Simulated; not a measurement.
TeRh: frozen-core PAW against all-electron methods

```
Te Rh
1.0
     3.99000    0.00000    0.00000
    -1.99500    3.45544    0.00000
     0.00000    0.00000    5.66000
Te Rh
2 2
Direct
  0.33333 0.66667 0.25000
  0.66667 0.33333 0.75000
  0.00000 0.00000 0.00000
  0.00000 0.00000 0.50000
```

Atom numbers follow the list: Te1, Te2, Rh3, Rh4.

The geometry is COD entry 9008916, unchecked; take it as a test cell.

No spin–orbit coupling, which matters for the heavy atoms here.

Methods: DFT, PBE, PAW with the program's default frozen-core files, scalar-relativistic; DFT, PBE, all-electron PAW with datasets made for the crystal, scalar-relativistic; DFT, PBE, all-electron LAPW, scalar-relativistic.

For PAW: a Γ-centred 10×10×6 k mesh, Fermi–Dirac smearing of 0.03 eV, cutoff 420 eV, no spin polarisation. The crystal-made all-electron datasets (AE datasets) take a cutoff of 280 eV at this cell. LAPW targets a basis error of 1 meV/atom. The runs share mesh, smearing and spin set-up. Plane-wave (PAW) pressures include the program's estimate of the Pulay term.

Stress and pressure are positive in compression.

Spin–orbit coupling is left out, which moves gradients at and beside heavy atoms by some per cent and at worst by a factor of two.

In a metal, gradients converge slowly with the k mesh: the values move by tens of per cent from one mesh to another, at times in sign, so only the comparison on one mesh counts.

Levels count from the Fermi level.

```csv
quantity,PAW,AE datasets,LAPW
pressure (GPa),5.83,5.83,5.83
stress xx (GPa),6.39,6.40,6.39
stress zz (GPa),4.71,4.70,4.70
highest filled level at H (eV),-1.076,-1.076,-1.076
lowest empty level at H (eV),2.974,2.976,2.976
highest filled level at L (eV),-1.827,-1.827,-1.827
lowest empty level at L (eV),0.287,0.287,0.287
highest filled level at K (eV),-0.336,-0.337,-0.337
lowest empty level at K (eV),0.513,0.513,0.513
field gradient Vzz at Te1 (10²¹ V/m²),3.80,3.95,–
field gradient Vzz at Rh3 (10²¹ V/m²),1.16,1.12,–
```

PAW's pressure differs from the LAPW value by about 0.01 GPa or less. Datasets made for the crystal and LAPW share parts of one code, so their agreement isn't an independent check.

Run times: 3 timed runs behind this (inputs of 4 atoms) took 33 to 96 s of wall time each, on one thread (processor not recorded). The program was a development build.
